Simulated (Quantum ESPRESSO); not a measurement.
Runs of Quantum ESPRESSO 7.5 on ZnPt. It takes space group P4/mmm (No. 123, tetragonal). Conventional cell: a = 2.864 Å, b = 2.864 Å, c = 3.510 Å, α = 90.00°, β = 90.00°, γ = 90.00°. Around Pt (site symmetry 4/mmm) lie 8 Zn at 2.68 Å and 4 Pt at 2.86 Å. Zn (site symmetry 4/mmm) is surrounded by 8 Pt at 2.68 Å and 4 Zn at 2.86 Å. 

```csv
task,level,potentials or basis,cell,k mesh,cutoff (eV),form of the LDA correlation,SCF threshold,symmetry,mesh quality,gap on the mesh (eV),pressure (GPa),V0 of scaled cells (Å³/atom),B0 (GPa)
equation of state,LDA,GBRV 1.5 LDA,as given,9 × 9 × 8,762,PZ81,4e-10 Ry,-,not flagged,-,-,13.60,223
equation of state,PBEsol,GBRV 1.5 PBEsol,as given,9 × 9 × 8,762,-,4e-10 Ry,-,not flagged,-,-,(b),204
single point,PBEsol,GBRV 1.5 PBEsol,as given,9 × 9 × 8,762,-,4e-10 Ry,-,not flagged,none,-6.0,-,-
band structure,PBEsol,GBRV 1.5 PBEsol,as given,9 × 9 × 8,762,-,4e-10 Ry,-,not flagged,none,-6.0,-,-
equation of state,r2SCAN,SG15 PBE 1.2,as given,4 × 4 × 4,952,-,1e-08 Ry,off,coarse,-,-,(a),195
single point,PBEsol,GBRV 1.5 PBEsol,"atoms moved at random, drawn with an rms of 0.05 Å",9 × 9 × 8,762,-,4e-10 Ry,-,not flagged,none,-5.8,-,-
```

Alike in all rows: no spin polarisation; smearing fermi-dirac 0.05 eV.

Q: Fill in the values left out.

A: (a) 14.22; (b) 13.96.

Caveats: some runs use coarse meshes; the cell was scaled at fixed shape and fractional positions, which overstates the stiffness of a crystal with free parameters, most of all of layers and chains (some runs); spin-orbit coupling is left out, which moves the levels of the heavy elements (some runs); the potentials were made for another functional, which shifts forces and pressure (some runs).

A k mesh can miss the band edges, and the runs leave out spin-orbit coupling on Pt.

A gap of «none» marks a metal or a gap under the smearing width.

Wall time of the runs with 2 atoms in the input: PBEsol band structure, 49 s; PBEsol single point (2 runs), 35 s to 1.8 min each; PBEsol equation of state, 4 min; LDA equation of state, 4.3 min; r2SCAN equation of state, 7.8 min. They ran on 2 MPI ranks of Arm Neoverse N1. Launch command of the longest: `OMP_NUM_THREADS=1 mpirun -n 2 pw.x -nk 2 -in pw.in > pw.out`. This isn't a like-for-like benchmark. The hosts were shared with other jobs.
